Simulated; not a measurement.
HfS2: the effect of functional

The system is HfS2.

```xyz
3
Lattice="3.6876 0.0000 0.0000 -1.8438 3.1935 0.0000 0.0000 0.0000 6.1353" Properties=species:S:1:pos:R:3 pbc="T T T"
Hf    0.0000    0.0000    0.0000
S     0.0000    2.1290    1.4482
S     1.8438    1.0645    4.6870
```

The cell is a database's computed one.

The cell isn't the ideal one: volume scaled by 1.04.

Alike in all runs:

- Program: an electronic-structure code
- Task: single point
- Potentials or basis: all-electron LAPW, scalar-relativistic
- Basis error allowed: 0.002 eV/atom
- k mesh: 8 × 8 × 5
- Occupations: fermi-dirac, width 0.05 eV
- Spin: no spin polarisation

Task: One run gave: gap on the mesh 1.15 eV; pressure -4.7 GPa; largest force 0.46 eV/Å. Which functional did it use?
A. r2SCAN
B. PBEsol
C. LDA

Result: B.

```tsv
functional	cutoff	gap on the mesh (eV)	pressure (GPa)	largest force (eV/Å)
LDA	227 eV (chosen from the basis error)	1.08	-7.0	0.65
PBEsol	226 eV (chosen from the basis error)	1.15	-4.7	0.46
r2SCAN	226 eV (chosen from the basis error)	1.56	-2.9	0.40
```

Caveats: spin-orbit coupling is left out, which moves the levels of the heavy elements; an odd mesh through Γ misses points on the zone boundary, where band edges often lie; this functional lacks dispersion, which binds the layers, so the pressure and a relaxed spacing across them are unreliable (some runs).

Runs at the PBE level aren't shown here.

Wall-clock times with 3 atoms in the input: LDA single point, 3.7 s; PBEsol single point, 3.9 s; r2SCAN single point, 4.6 s. They ran on 2 threads of AMD EPYC 9R45 (Zen 5). Launch command: `dft run input.yaml --threads 2 --pin off --max-ram 6144MiB --backend cpu --events-out ev --progress --plain --runs-dir out`. This isn't a like-for-like benchmark. The hosts were shared, and the program was a development build.
